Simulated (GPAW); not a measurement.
Runs of GPAW 26.7.0 on TiO2. Symmetry: P4_2/mnm, No. 136, tetragonal system. Conventional cell: a = 4.600 Å, b = 4.600 Å, c = 2.959 Å, α = 90.00°, β = 90.00°, γ = 90.00°. Around Ti (site symmetry mmm) lie 6 O at 1.95 to 1.98 Å. O (site symmetry m2m) is surrounded by 3 Ti at 1.95 to 1.98 Å. The cell is a database's computed one.

| task | level | potentials or basis | U | cell | k mesh | eigensolver | band path | band points | optimizer | fmax | gap on the mesh (eV) | pressure (GPa) | relaxed volume (Å³/atom) | largest force (eV/Å) |
| --- | --- | --- | --- | --- | --- | --- | --- | --- | --- | --- | --- | --- | --- | --- |
| band structure | BLYP | PAW data sets generated in the run's folder for this functional, pw | - | as given | 4 × 4 × 6 | davidson | GXMGZRAZ,XR,MA | 80 | - | - | 1.88 | 10.6 | - | 0.08 |
| band structure | PW91 | PAW data sets generated in the run's folder for this functional, pw | - | as given | 4 × 4 × 6 | - | GXMGZRAZ,XR,MA | 60 | - | - | 1.87 | 4.5 | - | 0.02 |
| relaxation of cell and atoms | revPBE+D3 | the program's PAW data sets (release 1.2.1) made for this functional, pw | - | relaxed | 4 × 4 × 6 | - | - | - | FIRE | 0.05 eV/Å | (a) | -0.1 | 10.64 | 0.02 |
| band structure | PBEsol+U | PAW data sets generated in the run's folder for this functional, pw | Ti d U = 2 eV | as given | 4 × 4 × 7 | - | GXMGZRAZ,XR,MA | 100 | - | - | 2.14 | 0.8 | - | - |
| band structure | M06-L | GPAW PAW data sets (gpaw-data 1.2.1), pw | - | as given | 4 × 4 × 6 | - | GXMGZRAZ,XR,MA | 100 | - | - | 2.14 | (b) | - | 0.02 |
| band structure | TASK | GPAW PAW data sets (gpaw-data 1.2.1), pw | - | as given | 4 × 4 × 6 | - | GXMGZRAZ,XR,MA | 80 | - | - | 2.57 | 14.6 | - | 0.05 |
| band structure | SCAN | GPAW PAW data sets (gpaw-data 1.2.1), pw | - | as given | 4 × 4 × 6 | - | GXMGZRAZ,XR,MA | 60 | - | - | 2.25 | -0.8 | - | 0.04 |
| band structure | BEEF-vdW | GPAW PAW data sets (gpaw-data 1.2.1), pw | - | as given | 4 × 4 × 6 | - | GXMGZRAZ,XR,MA | 60 | - | - | 1.87 | - | - | 0.04 |
| band structure | PBEsol | PAW data sets generated in the run's folder for this functional, pw | - | as given | 4 × 4 × 6 | - | GXMGZRAZ,XR,MA | 60 | - | - | 1.84 | -1.4 | - | 0.03 |
| relaxation of cell and atoms | MS2 | GPAW PAW data sets (gpaw-data 1.2.1), pw | - | relaxed | 4 × 4 × 6 | - | - | - | FIRE | 0.02 eV/Å | 2.25 | 0.0 | 10.48 | - |
| single point | PBEsol | PAW data sets generated in the run's folder for this functional, pw | - | as given | 6 × 6 × 9 | - | - | - | - | - | 1.84 | -1.4 | - | 0.03 |

Alike in all rows: no spin polarisation; cutoff (eV) 800; smearing fermi-dirac 0.05 eV.

Problem. Fill in the values left out.

Solution. (a) 1.86; (b) 1.1.

Caveats: the PAW data sets were made with another functional, which shifts forces and pressure a little (some runs); the real-space grid changes only in steps as the cell moves (some runs); an odd mesh through Γ misses points on the zone boundary, where band edges often lie (some runs).

Not every run made on this cell is shown here.

Time and hardware: 11 timed runs behind this (inputs of 6 atoms) took 55 s to 24 min of wall time each (median 2.8 min), on one thread of various AMD EPYC, Arm Neoverse and Intel Xeon processors. Among them: PW91 band structure, 55 s; PBEsol band structure, 2.6 min; PBEsol single point, 2.8 min; SCAN band structure, 3 min; revPBE+D3 cell relaxation, 9.9 min; MS2 cell relaxation, 24 min. The times give a sense of scale, and aren't a controlled comparison. The hosts were shared with other jobs.
